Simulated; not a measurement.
# AlFe3 (Fm-3m): further runs, part 2 of 3

The steps go on from the part before.

## Step 4: Single point, PBE, collinear spin, ferromagnetic start

The input, input.yaml:

```yaml
crystal:
  lattice:
    - [0.0, 2.8871421494, 2.8871421494]
    - [2.8871421494, 0.0, 2.8871421494]
    - [2.8871421494, 2.8871421494, 0.0]
  atoms:
    - { symbol: Fe, position: [0.75, 0.75, 0.75], spin: 4.5 }
    - { symbol: Fe, position: [0.25, 0.25, 0.25], spin: 4.5 }
    - { symbol: Fe, position: [0.5, 0.5, 0.5], spin: 4.5 }
    - { symbol: Al, position: [0.0, 0.0, 0.0] }
hamiltonian:
  xc: pbe
  pseudopotentials: { kind: paw }
magnetization:
  spin_polarized: true
  initial_magnetization: 13.5
  spin_locking: { lock_magnetization: hard }
kpoints:
  mp_grid: { grid: [7, 7, 7] }
scf:
  occupations: { method: fermi_dirac, width: 0.05 }
  lower_state_search: "off"
output:
  forces: true
  stress: true
  eigenvalues: true
```

Potentials or basis: built-in PAW.

Command:

```
dft run input.yaml --threads 2 --pin off --max-ram 5632MiB --backend cpu --events-out ev --progress --plain --runs-dir out
```

Output:

```text
Warning: output.stress: scf.convergence.dr2_threshold = 1e-7 eV (the SCF's general default) is looser than the 4e-10 eV advised for a printed stress (1e-10 eV for each atom of the cell: 4). What an SCF threshold leaves in a stress goes as its square root, and in the free energy as the threshold itself, and one threshold admits the most on a small cell: of the crystals measured, under no hybrid functional and no lock of the moments, on runs that ended without the residual-converged pass, on stresses that held no estimate of that error, the worst erred by over 100 MPa in a component at 1e-7 eV an atom and by under 5 at 1e-10. Set scf.convergence.dr2_threshold to 4e-10 eV or tighter. The threshold is an SCF's pass mark: one that does not reach it within its budget of iterations ends unconverged, or closes short of it on a stop that the run arms, and scf.convergence.dr2_threshold's page says what that costs each kind of run
Warning: RAYON_NUM_THREADS=2 ignored (pool sized by the plan → 2); use --threads N
Engine: dft, x86_64-unknown-linux-gnu
Pseudopotentials: kind: paw
Pseudopotential: Fe, paw, valence charge 16, recommended cutoff 420 eV (normal), Fe.paw
Pseudopotential: Al, paw, valence charge 3, recommended cutoff 420 eV (normal), Al.paw
Functional definition: PBE
  parameter kappa = 0.804
  parameter beta = 0.06672455060314922
  exchange = pbe_x(kappa = kappa, mu = beta*pi^2/3)
  correlation = pbe_c(beta = beta)
Crystal: 4 atoms, lattice volume = 48.132 Å³
Basis set: ecut = 420 eV, 941 PW (Γ), exchange–correlation on 60×60×60 points (8 copies of the dense FFT grid, shifted against one another)
Bands: 39, of which v1, the nominal top of the filled ones, is band 26 counted from 1 (25 counted from 0)
Symmetry: 48 space group operations
Space group: Fm-3m (ITA 225), of the structure as read, at distance tolerance 3.6e-5 Å
Magnetic group: BNS 225.116 (UNI 1618), of the structure as read, at distance tolerance 3.6e-5 Å
k-points: 20 of 343
Non-local potential: Fe, projectors of the file, l = 0: 3, l = 1: 2, l = 2: 3, l = 3: 1
Non-local potential: Al, projectors of the file, l = 0: 2, l = 1: 2, l = 2: 1
PAW form: soft (Blöchl's): semilocal exchange-correlation on the pseudo side does not see the compensation charge
PAW one-centre angular grid: Fe, 590 points (default); XC on 64 Gauss nodes
PAW one-centre angular grid: Al, 110 points (default); XC on 64 Gauss nodes
Initial density: superposition of atomic densities (chi_scale 0.1, normalization cell)
Starting moments: Σ|m| = 13.5 μB on 3 of 4 sites
Initial wavefunctions: pseudopotential atomic-orbital guess
Functional: x = pbe(κ = 0.804, μ = 0.2195149727645171), c = pbe(β = 0.06672455060314922)
SCF iter   1: F=—  HF=-13968.208578 eV  |F-HF|=—  |Δ(HF+E_count)|=         —  Δρ=7.43e-2 (↑7.43e-2 ↓2.29e-2)  dr2=2.51e0  dr2_m=7.06e-1  M=13.500 μB ∫|m|=13.500 μB  β_m=0.30  ethr=3.10e-3  ⟨swp⟩=7.2  Hψ=6104  notcnv=0  defer=1
preconditioner: auto → Kerker (q_TF=auto, 2.755 Å⁻¹)  [metal: Δε(μ)=0.050 eV  Ē_g=8.056 eV  σ=0.050 eV  W_gap=0.24  n_scr=14 (ndim 8)  ℏωp=27.8 eV  f_vac=0.000  D(μ)=5.64/eV (n_scr^D=64)]
spin=Collinear: Kerker preconditioning applied to the charge; magnetization (m = ρ↑ − ρ↓) channel mixes plain (no charge-response kernel on spin).
SCF iter   2: F=—  HF=-13968.238250 eV  |F-HF|=—  |Δ(HF+E_count)|=   2.97e-2  Δρ=4.46e-2 (↑4.46e-2 ↓2.17e-2)  dr2=6.19e-1  dr2_m=4.04e-1  M=13.500 μB ∫|m|=13.500 μB  β_m=0.54  ethr=3.10e-3  ⟨swp⟩=2.0  Hψ=2278  notcnv=0  defer=88
SCF iter   3: F=—  HF=-13968.488404 eV  |F-HF|=—  |Δ(HF+E_count)|=   2.50e-1  Δρ=2.32e-2 (↑1.89e-2 ↓2.32e-2)  dr2=4.79e-1  dr2_m=8.68e-2  M=13.500 μB ∫|m|=13.500 μB  β_m=0.52  ethr=1.21e-3  ⟨swp⟩=2.6  Hψ=2395  notcnv=0  defer=88
SCF iter   4: F=—  HF=-13968.503586 eV  |F-HF|=—  |Δ(HF+E_count)|=   1.52e-2  Δρ=3.00e-2 (↑8.25e-3 ↓3.00e-2)  dr2=5.61e-1  dr2_m=8.58e-2  M=13.500 μB ∫|m|=13.500 μB  β_m=0.42  ethr=9.39e-4  ⟨swp⟩=2.3  Hψ=2567  notcnv=0  defer=90
SCF iter   5: F=—  HF=-13968.474795 eV  |F-HF|=—  |Δ(HF+E_count)|=   2.88e-2  Δρ=1.02e-2 (↑2.39e-3 ↓1.02e-2)  dr2=5.44e-2  dr2_m=1.13e-2  M=13.500 μB ∫|m|=13.500 μB  β_m=0.69  ethr=9.39e-4  ⟨swp⟩=2.0  Hψ=1888  notcnv=0  defer=90
SCF iter   6: F=—  HF=-13968.475172 eV  |F-HF|=—  |Δ(HF+E_count)|=   3.77e-4  Δρ=1.16e-3 (↑4.46e-4 ↓1.16e-3)  dr2=5.99e-4  dr2_m=2.19e-4  M=13.500 μB ∫|m|=13.500 μB  β_m=0.76  ethr=1.07e-4  ⟨swp⟩=2.0  Hψ=1928  notcnv=0  defer=90
SCF iter   7: F=—  HF=-13968.475133 eV  |F-HF|=—  |Δ(HF+E_count)|=   3.84e-5  Δρ=2.47e-4 (↑2.47e-4 ↓2.25e-4)  dr2=5.91e-5  dr2_m=7.00e-6  M=13.500 μB ∫|m|=13.500 μB  β_m=0.88  ethr=1.18e-6  ⟨swp⟩=1.7  Hψ=2024  notcnv=0  defer=90
SCF iter   8: F=—  HF=-13968.475130 eV  |F-HF|=—  |Δ(HF+E_count)|=   3.16e-6  Δρ=2.50e-4 (↑5.93e-5 ↓2.50e-4)  dr2=4.87e-5  dr2_m=4.94e-6  M=13.500 μB ∫|m|=13.500 μB  β_m=0.94  ethr=1.16e-7  ⟨swp⟩=1.9  Hψ=1986  notcnv=0  defer=90
SCF iter   9: F=—  HF=-13968.475124 eV  |F-HF|=—  |Δ(HF+E_count)|=   5.54e-6  Δρ=3.44e-5 (↑1.86e-5 ↓3.44e-5)  dr2=8.54e-7  dr2_m=1.30e-7  M=13.500 μB ∫|m|=13.500 μB  β_m=0.97  ethr=9.54e-8  ⟨swp⟩=1.1  Hψ=1473  notcnv=0  defer=90
SCF iter  10: F=—  HF=-13968.475124 eV  |F-HF|=—  |Δ(HF+E_count)|=   2.19e-8  Δρ=5.13e-5 (↑1.26e-5 ↓5.13e-5)  dr2=1.92e-6  dr2_m=1.87e-7  M=13.500 μB ∫|m|=13.500 μB  β_m=0.97  ethr=1.67e-9  ⟨swp⟩=1.8  Hψ=1658  notcnv=0  defer=90
SCF iter  11: F=-13968.475124 eV  HF=-13968.475124 eV  |F-HF|=5.59e-9  |Δ(HF+E_count)|=   1.52e-7  Δρ=3.60e-6 (↑1.09e-6 ↓3.60e-6)  dr2=6.18e-9  dr2_m=1.31e-9  M=13.500 μB ∫|m|=13.500 μB  ethr=1.96e-10  ⟨swp⟩=7.5  Hψ=6229  notcnv=0
SCF 1 converged in 11 iterations: F = -13968.475124 eV  dr2 = 6.18e-9
SCF converged after 11 iterations
Stability checked in part: among states of this total moment the steps that led to this state did not find it unstable. No probe was made; neither looks for a lower state of another moment (fixed_total_moment; see scf.lower_state_search)
Magnetization: 13.5000 μB (32.2500 up, 18.7500 down)
Absolute magnetization: 13.5000 μB (∫|ρ↑−ρ↓|, with the PAW one-centre terms)
Spin contamination: 0.0244 ħ² per cell (⟨S²⟩ above its minimum at these occupations)
Per-site moments (μB) at R_I (Å): [(3.825685700009085, 1.0313896088583474), (3.8256857000090876, 1.0313896088583479), (3.762516550689465, 1.0313896088583476), (0.4212128968219399, 1.0313896088583474)]
Free energy (F): -13968.475124 eV
Harris-Foulkes:  -13968.475124 eV  (|F-HF|=5.59e-9)
Internal energy: -13968.427853 eV  (E = F + TS)
E sigma→0 (E₀):  -13968.451489 eV
Entropy (-TS):   -0.047271 eV (-11.818 meV/atom)
Fermi energy:    17.893451 (↑ 20.974974, ↓ 14.811928) eV
--- Per-component energies (eV) ---
  E_band       = -759.081661
  E_kinetic    = 1067.207615
  E_local      = -7422.654539  (includes V_loc(G=0)·N_el)
  E_nonlocal   = 686.383587
  E_hartree    = 3151.229638
  E_xc         = -394.016034
  E_vxc        = -485.203184  (∫ρ·V_xc dr)
  E_paw        = -4572.633366  (= ΣΔE_a)
  E_vpaw       = -907.283764  (= ΣTr[D̂ρ^β])
  E_aug_tail   = 0.002545  (compensation charges beyond the density's cutoff)
  E_ewald      = -6483.947300
  E_smearing   = -0.047271  (= −TS)
  E_closure    = 0.000000  (closes the sum)
  Σ components = -13968.475124   (vs F -13968.475124, Δ=0.00e0)
--- Forces (eV/Å), atoms counted from 1 ---
  atom   1  Fe    -0.00000000     0.00000000    -0.00000000
  atom   2  Fe    -0.00000000    -0.00000000    -0.00000000
  atom   3  Fe     0.00000000    -0.00000000    -0.00000000
  atom   4  Al    -0.00000000     0.00000000    -0.00000000
  max |Σ_I F_I| component: 1.85e-17 eV/Å
--- Stress (GPa, compression-positive) ---
       66.862577      -0.000000      -0.000000
       -0.000000      66.862577      -0.000000
        0.000000       0.000000      66.862577
  P = ⅓ Tr σ = 66.8626 GPa (668.626 kbar)
--- Band table (eV; the first three rows and the last of 40) ---
  k-point 0 ↑: bands = ["-73.8552", "-73.8372", "-73.6266", "-39.8835", "-39.8835", "-39.8835", "-39.8767", "-39.8767", "-39.8767", "-39.6260", "-39.6260", "-39.6260", "5.6134", "10.5115", "10.5115", "10.8533", "10.8533", "10.8533", "11.6867", "11.6867", "11.6867", "13.2440", "13.2440", "13.2440", "13.4625", "13.4625", "13.4961", "13.4961", "20.4038", "20.4038", "20.4038", "20.8952", "20.8952", "20.8952", "22.0048", "23.4000", "23.4000", "23.4000", "24.4303"]
  k-point 1 ↑: bands = ["-73.8538", "-73.8377", "-73.6275", "-39.8977", "-39.8908", "-39.8908", "-39.8711", "-39.8711", "-39.8599", "-39.6292", "-39.6244", "-39.6244", "5.9049", "10.5244", "10.5244", "10.7460", "10.9938", "10.9938", "11.6701", "11.6701", "11.7282", "12.9845", "13.0563", "13.0563", "13.4356", "13.4356", "13.5721", "13.5721", "18.0143", "19.7562", "19.7562", "21.0715", "21.4447", "21.4447", "22.8513", "23.0880", "23.0880", "24.0875", "26.0108"]
  k-point 2 ↑: bands = ["-73.8501", "-73.8394", "-73.6295", "-39.9015", "-39.8996", "-39.8996", "-39.8660", "-39.8660", "-39.8523", "-39.6341", "-39.6208", "-39.6208", "6.7456", "10.4707", "10.6360", "10.6360", "11.2251", "11.2251", "11.4982", "11.6846", "11.6846", "12.6239", "12.6966", "12.6966", "13.3912", "13.3912", "13.6172", "13.6172", "15.6442", "19.2952", "19.2952", "20.7232", "20.7232", "20.7526", "23.0378", "24.2978", "24.2978", "25.7496", "29.7540"]
  k-point 19 ↓: bands = ["-69.6431", "-69.6427", "-69.4609", "-35.8482", "-35.8119", "-35.7826", "-35.7826", "-35.7274", "-35.7228", "-35.5461", "-35.5347", "-35.5173", "10.8697", "12.0145", "12.0339", "13.1187", "14.3734", "14.6744", "14.9580", "15.0191", "15.4963", "15.6455", "15.7748", "16.2817", "17.0063", "17.0683", "17.3360", "17.4276", "17.7243", "18.0144", "18.1221", "23.1409", "25.0767", "25.4227", "25.5267", "28.6741", "29.3977", "31.5587", "31.7499"]
```

Run time: 5.1 s. Hardware: 2 threads of Intel Xeon Platinum 8259CL at 2.50GHz (Skylake/Cascade Lake), shared host; peak memory 0.39 GiB.

What came out:

```
Free energy     : -13968.4751 eV
Pressure        : 66.9 GPa
Net moment      : 13.50 μB per cell
Absolute moment : 13.50 μB per cell
Site moments    : Fe +3.83, +3.76; Al +0.42 μB
```

Caveat: the pressure on the cell as given is tens of GPa; the total moment is fixed, so each spin has its own Fermi level; the thresholds are loose for stress.

(Part 2 of 3 ends here.)
